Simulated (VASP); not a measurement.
Here is a VASP 6.6.1 calculation.

File INCAR:

```
SYSTEM = Si2N2O
PREC = Accurate ; ENCUT = 600
EDIFF = 1E-8 ; ISMEAR = 0
SIGMA = 0.02 ; LREAL = .False.
LASPH = .True. ; NELM = 80
ALGO = Normal ; ISIF = 2
LWAVE = .False. ; LCHARG = .False.
LEPSILON = .True. ; IBRION = 8
NSW = 1
```

KPOINTS

```
regular mesh
0
Gamma
  6 6 6
  0 0 0
```

POSCAR

```
Si2N2O
1.0
    4.4334200000     -2.7435300000      0.0000000000
    4.4334200000      2.7435300000      0.0000000000
    0.0000000000      0.0000000000      4.8352400000
Si N O
4 4 2
Direct
    0.0264300000      0.3274900000      0.2709600000
    0.9735700000      0.6725100000      0.7709600000
    0.3274900000      0.0264300000      0.7709600000
    0.6725100000      0.9735700000      0.2709600000
    0.0950700000      0.3427100000      0.6158200000
    0.9049300000      0.6572900000      0.1158200000
    0.3427100000      0.0950700000      0.1158200000
    0.6572900000      0.9049300000      0.6158200000
    0.7908800000      0.2091200000      0.2191700000
    0.2091200000      0.7908800000      0.7191700000
```

Potentials or basis: VASP PAW LDA potentials, release 64 (Si, N, O).

Command:

```sh
$ cat potpaw_LDA.64/Si/POTCAR potpaw_LDA.64/N/POTCAR potpaw_LDA.64/O/POTCAR > POTCAR
$ mpirun -np 1 vasp_std > vasp.out
```

(1) Predict the electronic dielectric tensor (diagonal).

(2) Predict the Born charges (mean of the diagonal).

(3) Predict the highest phonon frequency at Γ, LO-TO splitting left out.

(4) Predict the band gap on the k mesh.

Answers

(1) 3.15, 3.40, 3.54.

(2) Si +3.31; N -2.33; O -1.98 e.

(3) 1081 cm⁻¹.

(4) 4.99 eV, direct.

The VASP run behind this (10 atoms in its input) needed 56 min (wall time) on one MPI rank of Intel Xeon 6975P-C (Granite Rapids). The host was shared with other jobs, which can slow a run.
